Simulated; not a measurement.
**Relaxing Ti₅Ge₃**

Computed with an electronic-structure code, DFT PBE, scalar-relativistic, plane waves, PAW.

The start is a database structure of Ti₅Ge₃, space group P6_3/mcm (No. 193).

Input of the last, converged step (default PAW datasets):

```yaml
crystal:
  lattice:
    - [7.5871528316, 0.0, 0.0]
    - [-3.7935764158, 6.5706670946, 0.0]
    - [0.0, 0.0, 5.2108033547]
  atoms:
    - { symbol: Ti, position: [0.3333333333, 0.6666666667, 0.0] }
    - { symbol: Ti, position: [0.6666666667, 0.3333333333, 0.5] }
    - { symbol: Ti, position: [0.6666666667, 0.3333333333, 0.0] }
    - { symbol: Ti, position: [0.3333333333, 0.6666666667, 0.5] }
    - { symbol: Ti, position: [0.2497288183, 0.0, 0.25] }
    - { symbol: Ti, position: [0.2497288183, 0.2497288183, 0.75] }
    - { symbol: Ti, position: [0.0, 0.2497288183, 0.25] }
    - { symbol: Ti, position: [0.7502711817, 0.0, 0.75] }
    - { symbol: Ti, position: [0.7502711817, 0.7502711817, 0.25] }
    - { symbol: Ti, position: [0.0, 0.7502711817, 0.75] }
    - { symbol: Ge, position: [0.6105613802, 0.0, 0.25] }
    - { symbol: Ge, position: [0.6105613802, 0.6105613802, 0.75] }
    - { symbol: Ge, position: [0.0, 0.6105613802, 0.25] }
    - { symbol: Ge, position: [0.3894386198, 0.0, 0.75] }
    - { symbol: Ge, position: [0.3894386198, 0.3894386198, 0.25] }
    - { symbol: Ge, position: [0.0, 0.3894386198, 0.75] }
basis:
  ecutwfc: 420
kpoints:
  mp_grid: { grid: [6, 6, 8] }
hamiltonian:
  xc: pbe
scf:
  occupations: { method: gaussian, width: 0.1 }
output:
  forces: true
  stress: true
  eigenvalues: true
  write_density: true
  write_potential: true
  elf: true
  volumetric_format: npy
relax:
  adjacent_minimum: "off"
  f_tol: 0.01
  max_steps: 80
  cell: { stress_tol: 0.05 }
```

Launched as:

```bash
dft run input.yaml --threads 1 --pin off --max-ram 2560MiB --backend cpu --events-out ev --progress --plain --runs-dir out
```

It took 3 min on 1 thread of Intel(R) Xeon(R) 6975P-C (Granite Rapids), with other jobs on the host, peak memory 1.1 GiB.

End of the output:

```
SCF converged after 6 iterations
Free energy (F): -50777.793588 eV
Harris-Foulkes:  -50777.793588 eV  (|F-HF|=0.00e0)
Internal energy: -50777.746722 eV  (E = F + TS)
E sigma→0 (E₀):  -50777.770155 eV
Entropy (-TS):   -0.046867 eV (-2.929 meV/atom)
Fermi energy:    13.840094 eV
--- Per-component energies (eV) ---
  E_band       = -1950.673876
  E_kinetic    = 3406.773124
  E_local      = -20811.506903  (includes V_loc(G=0)·N_el)
  E_nonlocal   = 2595.460411
  E_hartree    = 9037.349378
  E_xc         = -1440.084309
  E_vxc        = -1623.745272  (∫ρ·V_xc dr)
  E_paw        = -22598.664443  (= ΣΔE_a)
  E_vpaw       = -3592.357372  (= ΣTr[D̂ρ^β])
  E_aug_tail   = 0.003084  (compensation charges beyond the density's cutoff)
  E_ewald      = -20967.077063
  E_smearing   = -0.046867  (= −TS)
  E_closure    = 0.000000  (closes the sum)
  Σ components = -50777.793588   (vs F -50777.793588, Δ=0.00e0)
--- Forces (eV/Å), atoms counted from 1 ---
  atom   1  Ti     0.00000000     0.00000000     0.00000000
  atom   2  Ti     0.00000000     0.00000000     0.00000000
  atom   3  Ti     0.00000000     0.00000000     0.00000000
  atom   4  Ti     0.00000000     0.00000000     0.00000000
  atom   5  Ti     0.00026609     0.00000000     0.00000000
  atom   6  Ti     0.00013305     0.00023044     0.00000000
  atom   7  Ti    -0.00013305     0.00023044     0.00000000
  atom   8  Ti    -0.00026609     0.00000000     0.00000000
  atom   9  Ti    -0.00013305    -0.00023044     0.00000000
  atom  10  Ti     0.00013305    -0.00023044     0.00000000
  atom  11  Ge    -0.00028744     0.00000000     0.00000000
  atom  12  Ge    -0.00014372    -0.00024893     0.00000000
  atom  13  Ge     0.00014372    -0.00024893     0.00000000
  atom  14  Ge     0.00028744     0.00000000     0.00000000
  atom  15  Ge     0.00014372     0.00024893     0.00000000
  atom  16  Ge    -0.00014372     0.00024893     0.00000000
  max |Σ_I F_I| component: 1.41e-17 eV/Å
--- Stress (GPa, compression-positive) ---
       -0.006491       0.000000       0.000000
        0.000000      -0.006491       0.000000
        0.000000       0.000000      -0.003279
  P = ⅓ Tr σ = -0.0054 GPa (-0.054 kbar)
--- Relaxed structure (3 steps of the walk, 3 accepted, 1 SCFs on fresh bases) ---
  F+E_penalty+E_count = -50777.79358812 eV   max|allowed force component| = 2.874e-4 eV/Å   (the final SCF, on the basis selected at the relaxed cell)
  cell:  # Å, volume = 259.8538 Å³
    - [7.583409, 0.000000, 0.000000]
    - [-3.791705, 6.567425, 0.000000]
    - [0.000000, 0.000000, 5.217584]
  atoms:
    - { symbol: Ti, position: [0.333333, 0.666667, 0.000000] }
    - { symbol: Ti, position: [0.666667, 0.333333, 0.5] }
    - { symbol: Ti, position: [0.666667, 0.333333, 0.000000] }
    - { symbol: Ti, position: [0.333333, 0.666667, 0.5] }
    - { symbol: Ti, position: [0.250547, 0.000000, 0.25] }
    - { symbol: Ti, position: [0.250547, 0.250547, 0.75] }
    - { symbol: Ti, position: [0.000000, 0.250547, 0.25] }
    - { symbol: Ti, position: [0.749453, 0.000000, 0.75] }
    - { symbol: Ti, position: [0.749453, 0.749453, 0.25] }
    - { symbol: Ti, position: [0.000000, 0.749453, 0.75] }
    - { symbol: Ge, position: [0.610509, 0.000000, 0.25] }
    - { symbol: Ge, position: [0.610509, 0.610509, 0.75] }
    - { symbol: Ge, position: [0.000000, 0.610509, 0.25] }
    - { symbol: Ge, position: [0.389491, 0.000000, 0.75] }
    - { symbol: Ge, position: [0.389491, 0.389491, 0.25] }
    - { symbol: Ge, position: [0.000000, 0.389491, 0.75] }
```

Absolute energies hang on the potentials; compare differences alone.

The result has space group P6_3/mcm (No. 193). Ti on Wyckoff site d (4 atoms of the primitive cell) is coordinated by 2 Ti at 2.61 Å, 6 Ge at 2.68 Å and 6 Ti at 3.17 Å; Ti on Wyckoff site g (6 atoms of the primitive cell) has 5 Ge at 2.59–2.81 Å and 10 Ti at 3.17–3.29 Å; Ge has 9 Ti at 2.59–2.81 Å and 2 Ge at 3.10 Å.

Against the elements it lies at -0.70 eV/atom. Energies over the elements count from the elements' standard structures at the same level, with no empirical corrections.

The k mesh leaves about 4 meV/atom of noise in metals.

A structure relaxed within its symmetry needn't be a true minimum.